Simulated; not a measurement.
YAs, DFT, PBEsol, all-electron PAW with datasets made for the crystal, scalar-relativistic, run on 1 thread of Arm Neoverse V1 on a shared host.

The cell is COD entry 9008767, as deposited and not checked against the literature; nothing was relaxed. The listed cell was then made from it by scaling, straining or moving an atom.

Command: `dft run input.yaml --threads 1 --pin off --max-ram 3072MiB --backend cpu --events-out ev --progress --plain --runs-dir out`

```yaml
crystal:
  lattice:
    - [0.05786, 2.92193, 2.92193]
    - [2.92193, 0.05786, 2.92193]
    - [2.92193, 2.92193, 0.05786]
  atoms:
    - { symbol: "Y", position: [0.0, 0.0, 0.0] }
    - { symbol: As, position: [0.5, 0.5, 0.5] }
kpoints:
  mp_grid: { grid: [12, 12, 12] }
scf:
  occupations: { method: fermi_dirac, width: 0.05 }
hamiltonian:
  xc: pbesol
  pseudopotentials: { kind: all_electron, datasets: crystal }
output:
  forces: true
  stress: true
  eigenvalues: true
  efg: { contact_densities: true }
```

Problem. How large is the problem that the program sets up?

Solution. 189 irreducible k-points, 549 plane waves at Γ, 17 bands.

Problem. About how long does it take, and how much memory does it use?

Solution. 35 s of wall time for 13 SCF iterations, with a peak of 0.72 GiB. Times on shared machines scatter by tens of per cent.

Problem. And the same cell and mesh by frozen-core PAW, asked for forces, stress, eigenvalues, efg, on the same hardware?

Solution. 8.7 s, peak memory 0.46 GiB.
